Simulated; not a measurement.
# IrO2 (Pa-3): relaxation of cell and atoms with revPBE

Aim: the relaxation of cell and atoms of IrO2 with revPBE.

Program: an electronic-structure code. These are calculated values, not measurements. Logs are shortened: lines on timing, memory, paths and dates and some standing lists are left out, and cuts for length are marked.

### Step 1. The crystal as given

The structure is cubic, space group Pa-3 (No. 205). Conventional cell: a = 4.903 Å, b = 4.903 Å, c = 4.903 Å, α = 90.00°, β = 90.00°, γ = 90.00°. Ir (site symmetry -3) has 6 O at 2.01 Å as nearest neighbours. O (site symmetry 3) has 3 Ir at 2.01 Å as nearest neighbours.

Measurements of this composition are mostly on another form, of space group No. 136.

### Step 2. Relaxation of cell and atoms, revPBE

Contents of input.yaml:

```yaml
crystal:
  lattice:
    - [4.9033745779, 0.0, 0.0]
    - [0.0, 4.9033745779, 0.0]
    - [0.0, 0.0, 4.9033745779]
  atoms:
    - { symbol: Ir, position: [0.0, 0.0, 0.0] }
    - { symbol: Ir, position: [0.0, 0.5, 0.5] }
    - { symbol: Ir, position: [0.5, 0.0, 0.5] }
    - { symbol: Ir, position: [0.5, 0.5, 0.0] }
    - { symbol: O, position: [0.34986536, 0.34986536, 0.34986536] }
    - { symbol: O, position: [0.65013464, 0.84986536, 0.15013464] }
    - { symbol: O, position: [0.15013464, 0.65013464, 0.84986536] }
    - { symbol: O, position: [0.84986536, 0.15013464, 0.65013464] }
    - { symbol: O, position: [0.65013464, 0.65013464, 0.65013464] }
    - { symbol: O, position: [0.34986536, 0.15013464, 0.84986536] }
    - { symbol: O, position: [0.84986536, 0.34986536, 0.15013464] }
    - { symbol: O, position: [0.15013464, 0.84986536, 0.34986536] }
hamiltonian:
  xc: revpbe
  pseudopotentials: { kind: paw }
kpoints:
  mp_grid: { grid: [6, 6, 6] }
scf:
  occupations: { method: fermi_dirac, width: 0.05 }
output:
  forces: true
  stress: true
  eigenvalues: true
  write_density: true
  write_potential: true
  elf: true
  volumetric_format: npy
relax:
  f_tol: 0.01
  max_steps: 40
  cell: { stress_tol: 0.05 }
```

Potentials or basis: built-in PAW.

Launch:

```bash
dft run input.yaml --threads 4 --pin off --max-ram 11264MiB --backend cpu --events-out ev --progress --plain --runs-dir out
```

What it wrote:

```text
Warning: RAYON_NUM_THREADS=4 ignored (pool sized by the plan → 4); use --threads N
Engine: dft, aarch64-unknown-linux-gnu
Pseudopotentials: kind: paw
Pseudopotential: Ir, paw, valence charge 17, recommended cutoff 420 eV (normal), Ir.paw
Pseudopotential: O, paw, valence charge 6, recommended cutoff 420 eV (normal), O.paw
Functional definition: revPBE
  parameter kappa = 1.245
  parameter beta = 0.06672455060314922
  exchange = pbe_x(kappa = kappa, mu = beta*pi^2/3)
  correlation = pbe_c(beta = beta)
Crystal: 12 atoms, lattice volume = 117.892 Å³
Basis set: ecut = 420 eV, 2325 PW (Γ), exchange–correlation on 72×72×72 points (8 copies of the dense FFT grid, shifted against one another)
Bands: 70, of which v1, the nominal top of the filled ones, is band 58 counted from 1 (57 counted from 0)
Symmetry: 24 space group operations
Space group: Pa-3 (ITA 205), of the structure as read, at distance tolerance 4.9e-5 Å
k-points: 24 of 216
Non-local potential: Ir, projectors of the file, l = 0: 3, l = 1: 2, l = 2: 2, l = 3: 1
Non-local potential: O, projectors of the file, l = 0: 2, l = 1: 2, l = 2: 1
PAW form: soft (Blöchl's): semilocal exchange-correlation on the pseudo side does not see the compensation charge
PAW frozen core: Ir, regenerated for the run's functional, and the local potential with it (the file was generated under x = pbe(κ = 0.804, μ = 0.2195149727645171), c = pbe(β = 0.06672455060314922))
PAW frozen core: O, regenerated for the run's functional, and the local potential with it (the file was generated under x = pbe(κ = 0.804, μ = 0.2195149727645171), c = pbe(β = 0.06672455060314922))
PAW one-centre angular grid: Ir, 590 points (default); XC on 64 Gauss nodes
[... 116 lines left out ...]
  atom   9  O     -0.00000749    -0.00000749    -0.00000749
  atom  10  O      0.00000749    -0.00000749     0.00000749
  atom  11  O      0.00000749     0.00000749    -0.00000749
  atom  12  O     -0.00000749     0.00000749     0.00000749
  max |Σ_I F_I| component: 6.94e-18 eV/Å
--- Stress (GPa, compression-positive) ---
        0.016943      -0.000000      -0.000000
       -0.000000       0.016943      -0.000000
       -0.000000      -0.000000       0.016943
  P = ⅓ Tr σ = 0.0169 GPa (0.169 kbar)
--- Band table (eV; the first three rows and the last of 24) ---
  k-point 0: bands = ["-77.5969", "-77.5950", "-77.5950", "-77.5950", "-34.6217", "-34.6217", "-34.6217", "-34.5910", "-34.5910", "-34.5812", "-34.5812", "-34.5812", "-34.2184", "-34.2085", "-34.2085", "-34.2085", "-5.5104", "-4.1191", "-4.1191", "-4.1191", "-3.4341", "-3.4341", "-3.4341", "-2.6494", "6.9158", "6.9158", "6.9158", "7.2611", "7.2611", "7.2611", "8.2224", "8.2224", "9.5879", "9.5879", "9.5879", "10.1183", "10.1183", "10.1361", "10.1361", "10.1361", "12.0345", "12.0482", "12.0482", "12.0482", "12.5716", "13.1725", "13.1725", "13.1725", "13.3839", "13.3839", "13.4655", "13.4655", "13.4655", "13.7247", "13.7247", "13.7247", "14.3466", "15.7361", "15.7361", "15.7361", "16.6393", "16.6393", "16.6393", "19.7888", "19.7888", "19.9063", "20.0474", "20.0474", "20.0474", "25.6630"]
  k-point 1: bands = ["-77.5968", "-77.5951", "-77.5950", "-77.5950", "-34.6196", "-34.6196", "-34.6195", "-34.5930", "-34.5903", "-34.5832", "-34.5830", "-34.5818", "-34.2178", "-34.2093", "-34.2088", "-34.2088", "-5.4096", "-4.1497", "-4.0826", "-4.0541", "-3.5232", "-3.4611", "-3.4585", "-2.7545", "7.0157", "7.0629", "7.1258", "7.3597", "7.4014", "7.4476", "8.1493", "8.2668", "9.0191", "9.2257", "9.4430", "9.6334", "9.8427", "10.5320", "10.6095", "10.7486", "11.4170", "11.7093", "11.7300", "11.8349", "12.3312", "12.8966", "12.9978", "13.2571", "13.4740", "13.5335", "13.5676", "13.5765", "13.7374", "13.8283", "14.1115", "14.1925", "14.4084", "15.6904", "15.6926", "15.7839", "16.7053", "16.8105", "16.8406", "19.4906", "19.7078", "19.8307", "19.8678", "19.9274", "20.3241", "24.9459"]
  k-point 2: bands = ["-77.5964", "-77.5955", "-77.5950", "-77.5950", "-34.6146", "-34.6143", "-34.6139", "-34.5986", "-34.5885", "-34.5880", "-34.5877", "-34.5836", "-34.2162", "-34.2113", "-34.2093", "-34.2093", "-5.1265", "-4.3384", "-3.9878", "-3.9106", "-3.6360", "-3.5316", "-3.4843", "-3.0215", "7.2320", "7.3879", "7.4804", "7.6189", "7.9360", "8.0433", "8.1167", "8.3508", "8.3869", "8.7898", "8.8326", "9.1287", "9.8317", "10.2182", "10.6131", "10.6464", "11.1782", "11.2437", "11.5377", "11.7840", "11.8768", "12.5102", "13.0382", "13.0800", "13.6300", "13.7368", "13.8680", "13.9572", "14.0235", "14.2252", "14.2914", "14.6391", "14.7913", "15.4741", "15.5252", "15.6207", "17.1292", "17.3446", "17.4519", "18.7506", "19.2747", "19.3787", "19.5478", "19.6698", "21.3638", "23.8823"]
  k-point 23: bands = ["-77.5954", "-77.5954", "-77.5954", "-77.5954", "-34.6188", "-34.6188", "-34.6188", "-34.6188", "-34.5796", "-34.5796", "-34.5796", "-34.5796", "-34.2107", "-34.2107", "-34.2107", "-34.2107", "-4.1961", "-4.1961", "-4.1961", "-4.1961", "-3.5871", "-3.5871", "-3.5871", "-3.5871", "7.0666", "7.0666", "7.0666", "7.0666", "7.7458", "7.7458", "7.7458", "7.7458", "10.3398", "10.3398", "10.3398", "10.3398", "11.0583", "11.0583", "11.0583", "11.0583", "11.0988", "11.0988", "11.0988", "11.0988", "11.9564", "11.9564", "11.9564", "11.9564", "12.7724", "12.7724", "12.7724", "12.7724", "13.7243", "13.7243", "13.7243", "13.7243", "16.1522", "16.1522", "16.1522", "16.1522", "17.1289", "17.1289", "17.1289", "17.1289", "19.9104", "19.9104", "19.9104", "19.9104", "25.1142", "25.1142"]
--- Relaxed structure (4 steps of the walk, 4 accepted, 2 SCFs on fresh bases) ---
  F+E_penalty+E_count = -52317.29282264 eV   max|allowed force component| = 7.492e-6 eV/Å   (the final SCF, on the basis selected at the relaxed cell)
  cell:  # Å, volume = 120.7896 Å³
    - [4.943218578644871, -1.9098805281840088e-33, -6.419766481290785e-35]
    - [-2.680252505938903e-33, 4.943218578644871, 0.0]
    - [-6.419766481290785e-35, 0.0, 4.943218578644871]
  atoms:
    - { symbol: Ir, position: [-6.260563055580743e-20, 9.590220987877436e-20, 7.384844441280596e-21] }
    - { symbol: Ir, position: [-6.260563055580755e-20, 0.5, 0.5] }
    - { symbol: Ir, position: [0.5, 9.590220987877436e-20, 0.5] }
    - { symbol: Ir, position: [0.5, 0.5, 7.38484444128057e-21] }
    - { symbol: O, position: [0.34839810965656454, 0.34839810965656454, 0.34839810965656454] }
    - { symbol: O, position: [0.6516018903434355, 0.8483981096565647, 0.1516018903434355] }
    - { symbol: O, position: [0.1516018903434355, 0.6516018903434355, 0.8483981096565647] }
    - { symbol: O, position: [0.8483981096565647, 0.1516018903434355, 0.6516018903434355] }
    - { symbol: O, position: [0.6516018903434355, 0.6516018903434355, 0.6516018903434355] }
    - { symbol: O, position: [0.34839810965656454, 0.1516018903434355, 0.8483981096565647] }
    - { symbol: O, position: [0.8483981096565647, 0.34839810965656454, 0.1516018903434355] }
    - { symbol: O, position: [0.1516018903434355, 0.8483981096565647, 0.34839810965656454] }
```

rho_z.tsv:

```text
# z_ang	rho[e/angstrom^3]
# format = dft-planar-average/11
# lattice	4.943218579	-0.000000000	-0.000000000
# lattice	-0.000000000	4.943218579	0.000000000
# lattice	-0.000000000	0.000000000	4.943218579
# sites	12
# site	77	-0.000000000	0.000000000	0.000000000
# site	77	-0.000000000	2.471609289	2.471609289
# site	77	2.471609289	0.000000000	2.471609289
# site	77	2.471609289	2.471609289	0.000000000
# site	8	1.722208008	1.722208008	1.722208008
# site	8	3.221010570	4.193817298	0.749401281
# site	8	0.749401281	3.221010570	4.193817298
# site	8	4.193817298	0.749401281	3.221010570
# site	8	3.221010570	3.221010570	3.221010570
# site	8	1.722208008	0.749401281	4.193817298
# site	8	4.193817298	1.722208008	0.749401281
# site	8	0.749401281	4.193817298	1.722208008
0.000000	1.303269e0
0.137312	1.284866e0
0.274623	1.231776e0
0.411935	1.146606e0
0.549247	1.036807e0
0.686558	9.167020e-1
[... 28 lines left out ...]
4.668595	1.231776e0
4.805907	1.284866e0
```

v_z.tsv:

```text
# z_ang	v_es[eV]	v_tot[eV]
# format = dft-planar-average/11
# xc	revpbe
# density_cutoff_ev	1680
# datasets	Ir=:simpson_from_first_knot:soft:shift=215120	O=:simpson_from_first_knot:soft:shift=113481
# lattice	4.943218579	-0.000000000	-0.000000000
# lattice	-0.000000000	4.943218579	0.000000000
# lattice	-0.000000000	0.000000000	4.943218579
# sites	12
# site	77	-0.000000000	0.000000000	0.000000000
# site	77	-0.000000000	2.471609289	2.471609289
# site	77	2.471609289	0.000000000	2.471609289
# site	77	2.471609289	2.471609289	0.000000000
# site	8	1.722208008	1.722208008	1.722208008
# site	8	3.221010570	4.193817298	0.749401281
# site	8	0.749401281	3.221010570	4.193817298
# site	8	4.193817298	0.749401281	3.221010570
# site	8	3.221010570	3.221010570	3.221010570
# site	8	1.722208008	0.749401281	4.193817298
# site	8	4.193817298	1.722208008	0.749401281
# site	8	0.749401281	4.193817298	1.722208008
0.000000	3.508945e0	-1.014631e1
0.137312	3.372149e0	-1.026934e1
0.274623	3.407727e0	-1.013523e1
0.411935	4.077734e0	-9.176413e0
0.549247	5.371419e0	-7.462895e0
0.686558	7.211811e0	-5.146808e0
[... 28 lines left out ...]
4.668595	3.407727e0	-1.013523e1
4.805907	3.372149e0	-1.026934e1
```

Run time: 27 s. Hardware: 4 threads of Arm Neoverse V1, shared host; peak memory 0.59 GiB.

Results:

* Free energy: -52317.2928 eV
* Relaxed volume: 10.07 Å³/atom
* Relaxed cell: a = 4.943 Å, b = 4.943 Å, c = 4.943 Å, α = 90.00°, β = 90.00°, γ = 90.00°
* Space group after relaxing (to 0.05 Å): Pa-3 (No. 205)
* Energy gained by relaxing: 5.3 meV/atom
* Ionic steps: 6
* Pressure after relaxing: 0.0 GPa
* Band gap on the k mesh: none (metal or under the smearing width)

The path:
```csv
step,energy change (eV),largest force (eV/Å),volume (Å³)
1,0.0000,0.0263,117.89
2,-0.0474,0.0174,120.71
3,-0.0477,0.0014,120.70
4,-0.0640,0.0013,120.70
5,-0.0637,0.0000,120.79
6,-0.0641,0.0000,120.79
```

Final structure:
```cif
data_structure
_symmetry_space_group_name_H-M 'P 1'
_symmetry_Int_Tables_number 1
_cell_length_a 4.9432
_cell_length_b 4.9432
_cell_length_c 4.9432
_cell_angle_alpha 90.000
_cell_angle_beta 90.000
_cell_angle_gamma 90.000
_cell_volume 120.79
loop_
_atom_site_label
_atom_site_type_symbol
_atom_site_fract_x
_atom_site_fract_y
_atom_site_fract_z
_atom_site_occupancy
Ir1 Ir 0.00000 0.00000 0.00000 1
Ir2 Ir 0.00000 0.50000 0.50000 1
Ir3 Ir 0.50000 0.00000 0.50000 1
Ir4 Ir 0.50000 0.50000 0.00000 1
O1 O 0.34840 0.34840 0.34840 1
O2 O 0.65160 0.84840 0.15160 1
O3 O 0.15160 0.65160 0.84840 1
O4 O 0.84840 0.15160 0.65160 1
O5 O 0.65160 0.65160 0.65160 1
O6 O 0.34840 0.15160 0.84840 1
O7 O 0.84840 0.34840 0.15160 1
O8 O 0.15160 0.84840 0.34840 1
```

Caveat: the plane-wave basis is chosen anew once the cell has moved, so the energies of steps on either side of that aren't comparable; the pressure holds a Pulay correction of +0.8 GPa for the finite cutoff; the PAW data sets come from PBE, with cores solved anew for the run's functional, which leaves a small shift of forces and pressure.
